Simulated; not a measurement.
**Calculated electric field gradients for Mo₃Se₄**

The cell is a Materials Project structure (computed, not necessarily an observed phase), taken as it stands.

```
Mo Se
1.0
     4.84318    2.79621    3.78596
    -4.84318    2.79621    3.78596
     0.00000   -5.59242    3.78596
Mo Se
6 8
Direct
  0.58587 0.77429 0.45376
  0.45376 0.58587 0.77429
  0.77429 0.45376 0.58587
  0.41413 0.22571 0.54624
  0.54624 0.41413 0.22571
  0.22571 0.54624 0.41413
  0.78359 0.78359 0.78359
  0.21641 0.21641 0.21641
  0.87180 0.61858 0.25697
  0.25697 0.87180 0.61858
  0.61858 0.25697 0.87180
  0.12820 0.38142 0.74303
  0.74303 0.12820 0.38142
  0.38142 0.74303 0.12820
```

Atom numbers follow the list; atoms alike are taken as one site, whose name carries the number of the first.

Computed with an electronic-structure code: DFT, PBE, plane waves and PAW (field gradients read without the response of the frozen cores, which leaves them typically 4 to 6 % off), scalar-relativistic, 420 eV cutoff, Γ-centred 5×5×5 k-points, Fermi–Dirac smearing 0.05 eV.

Conventions: |V_zz| ≥ |V_yy| ≥ |V_xx|, η = (V_xx − V_yy)/V_zz, C_Q = eQV_zz/h.

95Mo: I = 5/2, Q = -22.00 mb. Q values from Pyykkö, Mol. Phys. 116, 1328 (2018).

Task: Which values are expected at the nuclei?

Result: 

| site | atoms (order as listed) | first shell | V_zz (10²¹ V/m²) | η | C_Q (MHz) |
| --- | --- | --- | --- | --- | --- |
| Mo | 1, 2, 3, 4, 5, 6 | 5 Se at 2.56–2.65 Å; also 4 Mo at 2.70–2.84 Å | 2.75 | 0.82 | -1.46 |
| Se7 | 7, 8 | 3 Mo at 2.56 Å | -3.46 | 0.00 | – |
| Se9 | 9, 10, 11, 12, 13, 14 | 4 Mo at 2.56–2.65 Å | -8.33 | 0.74 | – |

An axis of threefold or higher order runs through Se7, so V_zz lies along it and η is zero.

Se has no stable isotope with a ground-state quadrupole moment in the table, so no C_Q is given.

The run finds no gap above 0.1 eV (a metal, or nearly one), so the gradients can move by 10 % or more with the k-mesh. Without spin–orbit coupling (the program notes it for Mo) the gradients can shift by some per cent, and by up to a factor of two, as the program warns.

Time and hardware: the run behind this (14 atoms in its input) took 37 s on one thread of AMD EPYC 9R14 (Zen 4), with a peak memory of 0.98 GiB. The command was `dft run input.yaml --threads 1 --pin off --max-ram 3072MiB --backend cpu --events-out ev --progress --plain --runs-dir out`. The host was shared with other jobs. The program was a development build.
